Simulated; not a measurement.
## Tuning gaps by epitaxial strain

Plane-wave DFT, r2SCAN, scalar-relativistic PAW potentials, cutoff 500 eV, no spin-orbit coupling; no spin polarisation. Equal strain along a and b of the conventional cell, c and the atoms relaxed; gaps sought over the whole zone. A star marks a structure that wasn't matched here to a measured phase, so it may never have been made and needn't be stable; unstarred phases aren't always the most stable ones.

| crystal | strain: gap (eV) |
| --- | --- |
| GaN (P6_3mc) | -6.0 %: 2.315; -4.0 %: 2.417; -2.0 %: 2.423; +0.0 %: 2.351; +2.0 %: 2.099; +4.0 %: 1.815; +6.0 %: 1.546 |
| ZnO (P6_3mc) | -6.0 %: 1.122; -4.0 %: 1.172; -2.0 %: 1.211; +0.0 %: 1.238; +2.0 %: 1.252; +4.0 %: 1.260; +6.0 %: 1.283 |
| SiC (P6_3mc) | -6.0 %: 1.720; -4.0 %: 2.089; -2.0 %: 2.397; +0.0 %: 2.652; +2.0 %: 2.783; +4.0 %: 2.594; +6.0 %: 2.314 |
| ZnS (P6_3mc) | -3.0 %: 2.746; -2.0 %: 2.778; -1.0 %: 2.787; +0.0 %: 2.777; +1.0 %: 2.753; +2.0 %: 2.657; +3.0 %: 2.555 |
| AlGaAs₂ (R3m)* | -2.0 %: 1.441; +0.0 %: 1.340; +2.0 %: 0.905 |

What are the slopes on either side of zero strain, and why can they differ?

GaN (P6_3mc) -36 and -126; ZnO (P6_3mc) +14 and +7; SiC (P6_3mc) +128 and +66; ZnS (P6_3mc) -10 and -24; AlGaAs₂ (R3m)* -51 and -218 meV per % (over the first step on the compressive side, then on the tensile side; a positive slope means the gap grows as the plane is stretched). The slope drops from the first side to the second in GaN (P6_3mc), SiC (P6_3mc), AlGaAs₂ (R3m)*. The gap is the smallest distance between any valence top and conduction valley, so its slope drops where another pair takes over. In GaN (P6_3mc), SiC (P6_3mc), AlGaAs₂ (R3m)* the strain keeps the symmetry, so nothing splits at zero; most likely two bands or valleys cross within a step of it. Relaxations kept the strained cell's symmetry, so distortions at large strain weren't sought, and coherent films seldom hold more than 2 to 3 %. The slope of one pair of band edges is as a rule more reliable than the Kohn–Sham gap, while the strain at which pairs cross shifts with the functional.

Cost: about 43 core-minutes for the runs cited, on AMD EPYC 7R43 (Zen 3), Intel Xeon Platinum 8259CL (Skylake/Cascade Lake), Arm Neoverse V1 and other processors (shared hosts).